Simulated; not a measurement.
Input of a run:

File input.yaml:

```yaml
crystal:
  lattice:
    - [3.37034897, 0.0, 0.0]
    - [0.0, 3.37034897, 0.0]
    - [0.0, 0.0, 3.37034897]
  atoms:
    - { symbol: Sc, position: [0.5, 0.5, 0.5] }
    - { symbol: Al, position: [0.0, 0.0, 0.0] }
hamiltonian:
  xc: pbe
  pseudopotentials: { kind: paw }
  hubbard: { sites: [{ species: Sc, l: d, u_eff: 3.0 }] }
kpoints:
  mp_grid: { grid: [8, 8, 8] }
scf:
  occupations: { method: fermi_dirac, width: 0.05 }
output:
  forces: true
  stress: true
  eigenvalues: true
```

Potentials or basis: built-in PAW.

Run with:

```console
$ dft run input.yaml --threads 2 --pin off --max-ram 5632MiB --backend cpu --events-out ev --progress --plain --runs-dir out
```

(1) What does it give for the pressure?

(2) Predict the band gap on the k mesh.

Results:

(1) 4.5 GPa.

(2) none (metal or under the smearing width).

Caveat: U without spin polarisation on a metal has little footing; the U is typed as a test and isn't derived for this compound.

The PBE+U single point behind this (2 atoms in its input) took 1.1 s on 2 threads of Arm Neoverse V1, with a peak memory of 0.29 GiB. The host was shared with other jobs. The program was a development build.
